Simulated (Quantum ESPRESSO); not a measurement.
The system is Te.

```
Te
1.0
     4.45400    0.00000    0.00000
    -2.22700    3.85728    0.00000
     0.00000    0.00000    5.92400
Te
3
Cartesian
  1.6279 2.8197 0.0000
  -0.5991 1.0376 3.9493
  1.1981 0.0000 1.9747
```

Program: Quantum ESPRESSO 7.5. Alike in all runs: task single point; potentials or basis SG15 PBE 1.2; no spin polarisation; cell as given; k mesh 3 × 3 × 2; cutoff (eV) 952; smearing fermi-dirac 0.05 eV; the mesh is coarse, so values aren't converged. Hardware: 2 MPI ranks on Arm Neoverse V2, with other jobs on the host.

Question: Order these runs on this cell by their wall time, lowest first.
A. level PBE0; SCF threshold 1e-07 Ry; q mesh for exact exchange 3 × 3 × 2; cutoff for exact exchange 1904.8 eV
B. level r2SCAN0; SCF threshold 1e-07 Ry; q mesh for exact exchange 3 × 3 × 2; cutoff for exact exchange 1904.8 eV; symmetry off
C. level PBE; SCF threshold 6e-10 Ry

Answer: C (11 s), A (280 s), B (620 s).

Caveats: all runs use coarse meshes.
